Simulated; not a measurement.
Charge transition levels of the B interstitial in AlN, term by term

All numbers below come from DFT PBE, scalar-relativistic, plane waves, PAW. Settings: 420 eV cutoff, 2×2×2 k-mesh, shifted by half a step, Gaussian smearing of 0.01 eV, collinear spin in charge 0, +2 alone.

Host crystal, relaxed:

```
Al N
1.0
     3.13021    0.00000    0.00000
    -1.56510    2.71084    0.00000
     0.00000    0.00000    5.01804
Al N
2 2
Direct
  0.66667 0.33333 0.49923
  0.33333 0.66667 0.99923
  0.66667 0.33333 0.88077
  0.33333 0.66667 0.38077
```

The B interstitial was set at (0.000, 0.000, 0.208) of the host cell, in a supercell of 48 sites (511 Å³), relaxed at fixed cell in each charge q. In charge +3 some atom moved by up to 0.7 Å, so the relaxed defect can differ in kind from the start: near the site, 3 N at 2.00 Å, 3 Al at 2.09 Å, 3 Al at 2.32 Å became 3 N at 1.51 Å (charge +3). The host's Kohn–Sham gap is 4.03 eV and its static dielectric constant 8.8 (mean). For each charge: the supercell's free energy over the neutral one with q electrons exchanged at the valence band top, F(q) − F(0) + qE_v; the image-charge term; and the term that aligns the potential far from the defect with the host's.

```json
{"q": "+3", "F(q) − F(0) + qE_v (eV)": "-10.370", "image charge (eV)": "2.620", "alignment (eV)": "0.192"}
{"q": "+2", "F(q) − F(0) + qE_v (eV)": "-7.519", "image charge (eV)": "1.164", "alignment (eV)": "0.182"}
{"q": "+1", "F(q) − F(0) + qE_v (eV)": "-4.760", "image charge (eV)": "0.291", "alignment (eV)": "0.161"}
{"q": "0", "F(q) − F(0) + qE_v (eV)": "0.000", "image charge (eV)": "0.000", "alignment (eV)": "0.000"}
```

Task: Add the terms and find the levels between neighbouring charges, ε(q/q′) = [A(q′) − A(q)]/(q − q′), with and without the two corrections.

Result: A(q): -7.558 eV for +3, -6.173 eV for +2, -4.309 eV for +1, 0.000 eV for 0.
```csv
level,corrected (eV over E_v),uncorrected (eV)
(+3/+2),1.38,2.85
(+2/+1),1.86,2.76
(+1/0),4.31,4.76
```

As a check, a point charge in a simple cubic cell of this volume has q²αe²/(2εL) = 0.290 q² eV (e² = 14.40 eV Å, α = 2.837, L = 7.99 Å); the shape of the real cell and the anisotropy of ε can change it somewhat. The term grows as q², so it pushes donor levels down and acceptor levels up. The program doubts the alignment for q = +1, so levels beside it are uncertain by about that term.

Task: Which of these charges is lowest with the Fermi level at the valence band top, at mid-gap and at the conduction band bottom?

Result: The line A(q) + qE_F that lies lowest gives the charge: +3 at E_F = 0.00 eV, +1 at E_F = 2.02 eV, +1 at E_F = 4.03 eV. (+1/0) falls outside this Kohn–Sham gap, so the change of charge isn't reached within it; the real gap is usually wider and may hold a localised level, while a level that comes from a carrier in the host's bands only marks the band edge and moves with it. Charges beyond those computed could lie lower near the band edges.

Task: The neutral defect forms at 7.52 eV with atoms taken from and returned to the elements. What are the formation energies at those three Fermi levels, and what share of sites would hold the defect at 1200 K with E_F at mid-gap, if the host still stood at that temperature?

Result: E_f = E_f(0) + A(q) + qE_F = -0.04, 5.22, 7.24 eV. In the dilute limit the share is exp(−E_f/k_BT) = exp(−5.224/0.1034) = 1.2×10⁻²², leaving out degeneracy and vibrational entropy. A negative value marks a Fermi level that can't be reached at these chemical potentials: the defect would form first and pull it back. This is the B-rich limit; a poorer supply of B, or a competing compound of it, raises E_f. The small cell and the narrow Kohn–Sham gap leave errors of tenths of an eV or more, which change the share by orders of magnitude.

Run times: 8 of the runs behind this took 0.82 s to 2.2 min of wall time each (median 30 s), on 1 to 8 threads of Arm Neoverse V1 or Arm Neoverse V2 (where recorded). Of these: PBE single point (48 atoms), 3.9 s on 4 threads; PBE relaxation (4 runs, 49 atoms), 56 s to 2.2 min each on 4 threads. Launch command of the longest: `dft run input.yaml --threads 4 --pin off --max-ram 6144MiB --backend cpu --events-out ev --progress --plain --runs-dir out`. Each time covers all that its run computed. Some machines were shared with other jobs. The program was a development build.
